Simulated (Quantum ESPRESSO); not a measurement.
# ErSi2 (P6/mmm) in Quantum ESPRESSO: reference runs

How does ErSi2 come out in PBEsol? The cell is run as given, then over a range of volumes.

Everything below comes from runs of Quantum ESPRESSO 7.5. Logs are shortened: lines on timing, memory, paths and dates and some standing lists are left out, and cuts for length are marked.

### Step 1. The crystal as given

It takes space group P6/mmm (No. 191, hexagonal). Conventional cell: a = 4.070 Å, b = 4.070 Å, c = 3.862 Å, α = 90.00°, β = 90.00°, γ = 120.00°. Er (site symmetry 6/mmm) has 12 Si at 3.04 Å as nearest neighbours. Si (site symmetry -6m2) has 3 Si at 2.35 Å as nearest neighbours.

The cell comes from a database or a generator and needn't be the stable form of this composition.

### Step 2. Single point, PBEsol, collinear spin, ferromagnetic start

Input file pw.in:

```
&CONTROL
  calculation = 'scf'
  prefix = 'pwscf'
  outdir = './tmp'
  pseudo_dir = './pseudo'
  tprnfor = .true.
  tstress = .true.
  disk_io = 'low'
/
&SYSTEM
  ibrav = 0
  celldm(1) = 8
  nat = 3
  ntyp = 2
  ecutwfc = 55
  ecutrho = 440
  nbnd = 25
  input_dft = 'pbesol'
  occupations = 'smearing'
  smearing = 'fd'
  degauss = 0.00367493
  nspin = 2
  starting_magnetization(1) = 0.1364
  starting_magnetization(2) = 0
/
&ELECTRONS
  conv_thr = 6d-10
  electron_maxstep = 120
  mixing_beta = 0.3
/
ATOMIC_SPECIES
Er   167.2590 Er.paw.z_22.atompaw.wentzcovitch.v1.2.upf
Si    28.0850 Si.pbe-n-rrkjus_psl.1.0.0.UPF
CELL_PARAMETERS alat
  0.9614148441537   0.0000000000000   0.0000000000000
 -0.4807074220769   0.8326096786144   0.0000000000000
  0.0000000000000   0.0000000000000   0.9121535093628
ATOMIC_POSITIONS crystal
Er     0.0000000000    0.0000000000    0.0000000000
Si     0.3333333333    0.6666666667    0.5000000000
Si     0.6666666667    0.3333333333    0.5000000000
K_POINTS automatic
8 8 7 0 0 0
```

Input file pp_density.in:

```
&INPUTPP
  prefix = 'pwscf'
  outdir = './tmp'
  filplot = 'density.dat'
  plot_num = 0
/
&PLOT
  nfile = 1
  filepp(1) = 'density.dat'
  iflag = 3
  output_format = 6
  fileout = 'density.cube'
/
```

Input file pp_potential.in:

```
&INPUTPP
  prefix = 'pwscf'
  outdir = './tmp'
  filplot = 'potential.dat'
  plot_num = 11
/
&PLOT
  nfile = 1
  filepp(1) = 'potential.dat'
  iflag = 3
  output_format = 6
  fileout = 'potential.cube'
/
```

Input file pp_spin.in:

```
&INPUTPP
  prefix = 'pwscf'
  outdir = './tmp'
  filplot = 'spin.dat'
  plot_num = 6
/
&PLOT
  nfile = 1
  filepp(1) = 'spin.dat'
  iflag = 3
  output_format = 6
  fileout = 'spin.cube'
/
```

Potentials or basis: SSSP 1.3 efficiency PBE.

Command:

```bash
$ OMP_NUM_THREADS=1 mpirun -n 2 pw.x -nk 2 -in pw.in > pw.out
$ OMP_NUM_THREADS=1 mpirun -n 1 pp.x -in pp_density.in > pp_density.out
$ OMP_NUM_THREADS=1 mpirun -n 1 pp.x -in pp_potential.in > pp_potential.out
$ OMP_NUM_THREADS=1 mpirun -n 1 pp.x -in pp_spin.in > pp_spin.out
```

pw.out:

```text
This program is part of the open-source Quantum ESPRESSO suite
     for quantum simulation of materials; please cite
         "P. Giannozzi et al., J. Phys.:Condens. Matter 21 395502 (2009);
         "P. Giannozzi et al., J. Phys.:Condens. Matter 29 465901 (2017);
         "P. Giannozzi et al., J. Chem. Phys. 152 154105 (2020);
     in publications or presentations arising from this work. More details at

     file Er.paw.z_22.atompaw.wentzcovitch.v1.2.upf: wavefunction(s)  6S 0P 5D 0D 4F 0F renormalized

     IMPORTANT: XC functional enforced from input :
     Exchange-correlation= PBESOL
                           (   1   4  10   8   0   0   0)
     Any further DFT definition will be discarded
     Please, verify this is what you really want

     Message from routine setup:
     using ibrav=0 with symmetry is DISCOURAGED, use correct ibrav instead

     K-points division:     npool     =       2
     Subspace diagonalization in iterative solution of the eigenvalue problem:
     a serial algorithm will be used

     G-vector sticks info
     --------------------
     sticks:   dense  smooth     PW     G-vecs:    dense   smooth      PW
     Sum        1789     913    253                58381    20495    3271

     Using Slab Decomposition

     bravais-lattice index     =            0
     lattice parameter (alat)  =       8.0000  a.u.
     unit-cell volume          =     373.8438 (a.u.)^3
     number of atoms/cell      =            3
     number of atomic types    =            2
     number of electrons       =        30.00
     number of Kohn-Sham states=           25
     kinetic-energy cutoff     =      55.0000  Ry
     charge density cutoff     =     440.0000  Ry
     scf convergence threshold =      6.0E-10
     mixing beta               =       0.3000
     number of iterations used =            8  plain     mixing
     Exchange-correlation= PBESOL
                           (   1   4  10   8   0   0   0)

     celldm(1)=   8.000000  celldm(2)=   0.000000  celldm(3)=   0.000000
     celldm(4)=   0.000000  celldm(5)=   0.000000  celldm(6)=   0.000000

     crystal axes: (cart. coord. in units of alat)
               a(1) = (   0.961415   0.000000   0.000000 )
               a(2) = (  -0.480707   0.832610   0.000000 )
               a(3) = (   0.000000   0.000000   0.912154 )

     reciprocal axes: (cart. coord. in units 2 pi/alat)
               b(1) = (  1.040134  0.600521 -0.000000 )
               b(2) = (  0.000000  1.201043  0.000000 )
               b(3) = (  0.000000 -0.000000  1.096307 )

     PseudoPot. # 1 for Er read from file:
     Er.paw.z_22.atompaw.wentzcovitch.v1.2.upf
     Pseudo is Projector augmented-wave + core cor, Zval = 22.0
     Generated using ATOMPAW code
     Shape of augmentation charge: BESSEL
     Using radial grid of 1114 points,  8 beta functions with:
                l(1) =   0
                l(2) =   0
                l(3) =   1
                l(4) =   1
                l(5) =   2
                l(6) =   2
                l(7) =   3
                l(8) =   3
     Q(r) pseudized with 0 coefficients

     PseudoPot. # 2 for Si read from file:
     Si.pbe-n-rrkjus_psl.1.0.0.UPF
     Pseudo is Ultrasoft + core correction, Zval =  4.0
     Generated using "atomic" code by A. Dal Corso  v.5.1
     Using radial grid of 1141 points,  6 beta functions with:
                l(1) =   0
                l(2) =   0
                l(3) =   1
                l(4) =   1
                l(5) =   2
                l(6) =   2
     Q(r) pseudized with 0 coefficients

     atomic species   valence    mass     pseudopotential
     Er               22.00   167.25900     Er( 1.00)
     Si                4.00    28.08500     Si( 1.00)

     Starting magnetic structure
     atomic species   magnetization
     Er              0.136
     Si              0.000

     24 Sym. Ops., with inversion, found

   Cartesian axes

     site n.     atom                  positions (alat units)
         1        Er     tau(   1) = (   0.0000000   0.0000000   0.0000000  )
         2        Si     tau(   2) = (  -0.0000000   0.5550731   0.4560768  )
         3        Si     tau(   3) = (   0.4807074   0.2775366   0.4560768  )

     number of k points=    40  Fermi-Dirac smearing, width (Ry)=  0.0037
                       cart. coord. in units 2pi/alat
        k(    1) = (   0.0000000   0.0000000   0.0000000), wk =   0.0022321
        k(    2) = (   0.0000000   0.0000000   0.1566152), wk =   0.0044643
        k(    3) = (   0.0000000   0.0000000   0.3132305), wk =   0.0044643
        k(    4) = (   0.0000000   0.0000000   0.4698457), wk =   0.0044643
        k(    5) = (   0.0000000   0.1501304   0.0000000), wk =   0.0133929
        k(    6) = (   0.0000000   0.1501304   0.1566152), wk =   0.0267857
[... 32 lines left out ...]
        k(   39) = (   0.2600334   0.6005215   0.3132305), wk =   0.0267857
        k(   40) = (   0.2600334   0.6005215   0.4698457), wk =   0.0267857

     Dense  grid:    58381 G-vectors     FFT dimensions: (  54,  54,  50)

     Smooth grid:    20495 G-vectors     FFT dimensions: (  40,  40,  36)

     Generating pointlists ...
     new r_m :   0.2963 (alat units)  2.3708 (a.u.) for type    1
     new r_m :   0.2290 (alat units)  1.8317 (a.u.) for type    2

     Initial potential from superposition of free atoms

     starting charge      29.9947, renormalised to      30.0000
     Starting wfcs are   40 randomized atomic wfcs
     Checking if some PAW data can be deallocated...

     Self-consistent Calculation

     iteration #  1     ecut=    55.00 Ry     beta= 0.30
     Davidson diagonalization with overlap
     ethr =  1.00E-02,  avg # of iterations =  5.7

     total energy              =    -898.14979701 Ry
     estimated scf accuracy    <       3.27508132 Ry
[... 204 lines left out ...]
     iteration # 22     ecut=    55.00 Ry     beta= 0.30
     Davidson diagonalization with overlap
     ethr =  5.08E-12,  avg # of iterations =  1.9

     Magnetic moment per site  (integrated on atomic sphere of radius R)
     atom   1 (R=0.296)  charge= 20.0216  magn=  2.3994
     atom   2 (R=0.229)  charge=  1.8134  magn= -0.0322
     atom   3 (R=0.229)  charge=  1.8134  magn= -0.0322

     End of self-consistent calculation

 ------ SPIN UP ------------

          k = 0.0000 0.0000 0.0000 (  2555 PWs)   bands (ev):

   -36.5419 -10.6012 -10.6012 -10.4928   0.5588   9.3737   9.3737   9.7901
    10.2862  10.6793  10.6793  10.8160  10.8160  10.8540  11.4718  11.7783
    11.8294  14.1594  14.1594  16.4207  16.4207  17.0016  17.6472  17.6472
    18.5059
[... 269 lines left out ...]
   -36.5325 -10.6994 -10.6608 -10.6376   3.4949   4.3536   7.9352   9.8322
    10.0030  10.0242  10.6401  10.7781  10.7901  10.7927  10.8321  10.8370
    14.3210  14.8936  16.6998  17.0815  17.7887  18.2568  18.7266  20.0398
    20.4752

 ------ SPIN DOWN ----------

          k = 0.0000 0.0000 0.0000 (  2555 PWs)   bands (ev):

   -35.5182  -9.8759  -9.8759  -9.8323   0.4891   9.3277   9.3277  10.7976
    11.1985  11.7819  12.0905  12.3214  12.3214  12.5050  12.5050  12.9412
    13.2062  14.3033  14.3033  16.5333  16.5333  17.0291  17.8103  17.8103
    18.4091
[... 269 lines left out ...]
   -35.5076  -9.9936  -9.9857  -9.9422   3.4210   4.2833   7.8858   9.8345
     9.9891  11.9726  12.4583  12.5084  12.6251  12.6316  12.6409  12.8733
    14.3776  14.9294  16.7203  17.1199  17.9905  18.4244  18.9343  20.1356
    20.5674

     the Fermi energy is    12.6712 ev

!    total energy              =    -900.40057278 Ry
     estimated scf accuracy    <          2.1E-10 Ry
     smearing contrib. (-TS)   =      -0.00720953 Ry
     internal energy E=F+TS    =    -900.39336325 Ry

     The total energy is F=E-TS. E is the sum of the following terms:
     one-electron contribution =    -278.00834140 Ry
     hartree contribution      =     143.71526429 Ry
     xc contribution           =     -45.13935625 Ry
     ewald contribution        =    -240.93660619 Ry
     one-center paw contrib.   =    -480.02432371 Ry

     total magnetization       =     2.19 Bohr mag/cell
     absolute magnetization    =     2.63 Bohr mag/cell

     convergence has been achieved in  22 iterations

     Forces acting on atoms (cartesian axes, Ry/au):

     atom    1 type  1   force =     0.00000000    0.00000000   -0.00000000
     atom    2 type  2   force =     0.00000000    0.00000000    0.00000000
     atom    3 type  2   force =    -0.00000000   -0.00000000    0.00000000

     Total force =     0.000000     Total SCF correction =     0.000000

     Computing stress (Cartesian axis) and pressure

          total   stress  (Ry/bohr**3)                   (kbar)     P=      -33.12
  -0.00026679  -0.00000000   0.00000000          -39.25       -0.00        0.00
  -0.00000000  -0.00026679   0.00000000           -0.00      -39.25        0.00
   0.00000000  -0.00000000  -0.00014188            0.00       -0.00      -20.87

=------------------------------------------------------------------------------=
   JOB DONE.
=------------------------------------------------------------------------------=
```

pp_density.out:

```text
This program is part of the open-source Quantum ESPRESSO suite
     for quantum simulation of materials; please cite
         "P. Giannozzi et al., J. Phys.:Condens. Matter 21 395502 (2009);
         "P. Giannozzi et al., J. Phys.:Condens. Matter 29 465901 (2017);
         "P. Giannozzi et al., J. Chem. Phys. 152 154105 (2020);
     in publications or presentations arising from this work. More details at

     file Er.paw.z_22.atompaw.wentzcovitch.v1.2.upf: wavefunction(s)  6S 0P 5D 0D 4F 0F renormalized

     IMPORTANT: XC functional enforced from input :
     Exchange-correlation= PBESOL
                           (   1   4  10   8   0   0   0)
     Any further DFT definition will be discarded
     Please, verify this is what you really want

     G-vector sticks info
     --------------------
     sticks:   dense  smooth     PW     G-vecs:    dense   smooth      PW
     Sum        1789     913    253                58381    20495    3271

     Using Slab Decomposition

     Calling punch_plot, plot_num =   0
     Writing data to file  density.dat
     Reading data from file  density.dat

     Writing data to be plotted to file density.cube
     Plot Type: 3D                     Output format: Gaussian cube

=------------------------------------------------------------------------------=
   JOB DONE.
=------------------------------------------------------------------------------=
```

Run time: 2.3 min. Hardware: 2 MPI ranks of AMD EPYC 7R13 (Zen 3), shared host; peak memory 0.78 GiB.

Results:

```yaml
Free_energy: -12250.5739 eV
Pressure: -3.3 GPa
Band_gap_on_the_k_mesh: none (metal or under the smearing width)
Net_moment: 2.19 μB per cell
Absolute_moment: 2.63 μB per cell
Site_moments: Er +2.40; Si -0.03 μB
Valence_electrons_inside_the_program's_atomic_spheres: Er 20.02; Si 1.81
```

Stress tensor (GPa, compression positive):
```
-3.92  0.00  0.00
 0.00 -3.92  0.00
 0.00  0.00 -2.09
```

Levels at points of the mesh, in eV from the Fermi level:
Spin up:
```
            k point  band 12  band 13  band 14  band 15  band 16  band 17  band 18  band 19  band 20  band 21
 (0.00, 0.00, 0.00)    -1.86    -1.86    -1.82    -1.20    -0.89    -0.84     1.49     1.49     3.75     3.75
(0.00, -0.50, 0.00)    -1.90    -1.89    -1.82    -1.82    -1.72     1.66     2.53     3.25     3.75     3.78
```
Spin down:
| k point | band 11 | band 12 | band 13 | band 14 | band 15 | band 16 | band 17 | band 18 | band 19 | band 20 |
| --- | --- | --- | --- | --- | --- | --- | --- | --- | --- | --- |
| (0.00, 0.00, 0.00) | -0.58 | -0.35 | -0.35 | -0.17 | -0.17 | 0.27 | 0.54 | 1.63 | 1.63 | 3.86 |
| (0.00, -0.50, 0.00) | -0.39 | -0.16 | -0.10 | 0.01 | 0.01 | 0.18 | 1.80 | 2.59 | 3.31 | 3.83 |

Caveat: the potentials were made for another functional, which shifts forces and pressure; the magnetic or orbital state may not be the lowest; spin-orbit coupling is left out, which moves the levels of the heavy elements; without U or exact exchange the f levels are misplaced, which can close gaps and shift moments and volumes. The state reached can hang on the start; a lower one may exist.

### Step 3. Single point, PBEsol, collinear spin, ferromagnetic start, 17.36 Å³/atom

pw.in: that of step 2 with these lines changed.

```diff
@@ -7,3 +7,3 @@
   tstress = .true.
-  disk_io = 'low'
+  disk_io = 'nowf'
 /
@@ -11,3 +11,2 @@
   ibrav = 0
-  celldm(1) = 8
   nat = 3
@@ -33,6 +32,6 @@
 Si    28.0850 Si.pbe-n-rrkjus_psl.1.0.0.UPF
-CELL_PARAMETERS alat
-  0.9614148441537   0.0000000000000   0.0000000000000
- -0.4807074220769   0.8326096786144   0.0000000000000
-  0.0000000000000   0.0000000000000   0.9121535093628
+CELL_PARAMETERS angstrom
+   3.9869846271    0.0000000000    0.0000000000
+  -1.9934923136    3.4528299716    0.0000000000
+   0.0000000000    0.0000000000    3.7826980117
 ATOMIC_POSITIONS crystal
```

Potentials or basis: SSSP 1.3 efficiency PBE.

Command:

```bash
$ OMP_NUM_THREADS=1 mpirun -n 2 pw.x -nk 2 -in pw.in > pw.out
```

Wall time 2.1 min (2 MPI ranks of AMD EPYC 7R13 (Zen 3), shared host); peak memory 0.74 GiB.

It converged, with:

```yaml
Free_energy: -12250.6633 eV
Pressure: 2.3 GPa
Band_gap_on_the_k_mesh: none (metal or under the smearing width)
Net_moment: 2.24 μB per cell
Absolute_moment: 2.61 μB per cell
Site_moments: Er +2.41; Si -0.03 μB
Valence_electrons_inside_the_program's_atomic_spheres: Er 19.98; Si 1.76
```

Caveat: the potentials were made for another functional, which shifts forces and pressure; the magnetic or orbital state may not be the lowest; spin-orbit coupling is left out, which moves the levels of the heavy elements; without U or exact exchange the f levels are misplaced, which can close gaps and shift moments and volumes.

### Step 4. Single point, PBEsol, collinear spin, ferromagnetic start, 17.73 Å³/atom

pw.in: that of step 3 with these lines changed.

```diff
@@ -33,5 +33,5 @@
 CELL_PARAMETERS angstrom
-   3.9869846271    0.0000000000    0.0000000000
-  -1.9934923136    3.4528299716    0.0000000000
-   0.0000000000    0.0000000000    3.7826980117
+   4.0150629088    0.0000000000    0.0000000000
+  -2.0075314544    3.4771464768    0.0000000000
+   0.0000000000    0.0000000000    3.8093376078
 ATOMIC_POSITIONS crystal
```

Potentials or basis: SSSP 1.3 efficiency PBE.

Command:

```bash
$ OMP_NUM_THREADS=1 mpirun -n 2 pw.x -nk 2 -in pw.in > pw.out
```

pw.out:

```text
This program is part of the open-source Quantum ESPRESSO suite
     for quantum simulation of materials; please cite
         "P. Giannozzi et al., J. Phys.:Condens. Matter 21 395502 (2009);
         "P. Giannozzi et al., J. Phys.:Condens. Matter 29 465901 (2017);
         "P. Giannozzi et al., J. Chem. Phys. 152 154105 (2020);
     in publications or presentations arising from this work. More details at

     file Er.paw.z_22.atompaw.wentzcovitch.v1.2.upf: wavefunction(s)  6S 0P 5D 0D 4F 0F renormalized

     IMPORTANT: XC functional enforced from input :
     Exchange-correlation= PBESOL
                           (   1   4  10   8   0   0   0)
     Any further DFT definition will be discarded
     Please, verify this is what you really want

     Message from routine setup:
[... 7 lines left out ...]
     --------------------
     sticks:   dense  smooth     PW     G-vecs:    dense   smooth      PW
     Sum        1759     859    253                55831    19779    3199

     Using Slab Decomposition

     bravais-lattice index     =            0
     lattice parameter (alat)  =       7.5874  a.u.
[... 925 lines left out ...]
    21.4519

     the Fermi energy is    13.3909 ev

!    total energy              =    -900.40785495 Ry
     estimated scf accuracy    <          1.1E-10 Ry
     smearing contrib. (-TS)   =      -0.00466898 Ry
     internal energy E=F+TS    =    -900.40318596 Ry

     The total energy is F=E-TS. E is the sum of the following terms:
     one-electron contribution =    -272.61585876 Ry
     hartree contribution      =     141.75868792 Ry
     xc contribution           =     -45.22123781 Ry
     ewald contribution        =    -244.23751783 Ry
     one-center paw contrib.   =    -480.08725949 Ry

     total magnetization       =     2.25 Bohr mag/cell
     absolute magnetization    =     2.61 Bohr mag/cell

     convergence has been achieved in  23 iterations

     Forces acting on atoms (cartesian axes, Ry/au):

     atom    1 type  1   force =     0.00000000    0.00000000   -0.00000000
     atom    2 type  2   force =     0.00000000    0.00000000    0.00000000
     atom    3 type  2   force =     0.00000000    0.00000000    0.00000000

     Total force =     0.000000     Total SCF correction =     0.000000

     Computing stress (Cartesian axis) and pressure

          total   stress  (Ry/bohr**3)                   (kbar)     P=        3.79
   0.00003813   0.00000000   0.00000000            5.61        0.00        0.00
   0.00000000   0.00003813  -0.00000000            0.00        5.61       -0.00
   0.00000000   0.00000000   0.00000105            0.00        0.00        0.15

=------------------------------------------------------------------------------=
   JOB DONE.
=------------------------------------------------------------------------------=
```

Wall time 2 min (2 MPI ranks of AMD EPYC 7R13 (Zen 3), shared host); peak memory 0.74 GiB.

What came out:

```yaml
Free_energy: -12250.6730 eV
Pressure: 0.4 GPa
Band_gap_on_the_k_mesh: none (metal or under the smearing width)
Net_moment: 2.25 μB per cell
Absolute_moment: 2.61 μB per cell
Site_moments: Er +2.42; Si -0.03 μB
Valence_electrons_inside_the_program's_atomic_spheres: Er 19.99; Si 1.78
```

Caveat: the potentials were made for another functional, which shifts forces and pressure; the magnetic or orbital state may not be the lowest; spin-orbit coupling is left out, which moves the levels of the heavy elements; without U or exact exchange the f levels are misplaced, which can close gaps and shift moments and volumes.

### Step 5. Single point, PBEsol, collinear spin, ferromagnetic start, 18.10 Å³/atom

pw.in: that of step 4 with these lines changed.

```diff
@@ -33,5 +33,5 @@
 CELL_PARAMETERS angstrom
-   4.0150629088    0.0000000000    0.0000000000
-  -2.0075314544    3.4771464768    0.0000000000
-   0.0000000000    0.0000000000    3.8093376078
+   4.0427538728    0.0000000000    0.0000000000
+  -2.0213769364    3.5011275551    0.0000000000
+   0.0000000000    0.0000000000    3.8356097319
 ATOMIC_POSITIONS crystal
```

Command:

```bash
$ OMP_NUM_THREADS=1 mpirun -n 2 pw.x -nk 2 -in pw.in > pw.out
```

Wall time 2.1 min (2 MPI ranks of AMD EPYC 7R13 (Zen 3), shared host); peak memory 0.76 GiB.

The run converged. Its results:

* Free energy: -12250.5910 eV
* Pressure: -1.8 GPa
* Band gap on the k mesh: none (metal or under the smearing width)
* Net moment: 2.17 μB per cell
* Absolute moment: 2.64 μB per cell
* Site moments: Er +2.39; Si -0.03 μB
* Valence electrons inside the program's atomic spheres: Er 20.01; Si 1.79

Caveat: the potentials were made for another functional, which shifts forces and pressure; the magnetic or orbital state may not be the lowest; spin-orbit coupling is left out, which moves the levels of the heavy elements; without U or exact exchange the f levels are misplaced, which can close gaps and shift moments and volumes.

[end of part 1 of 2]
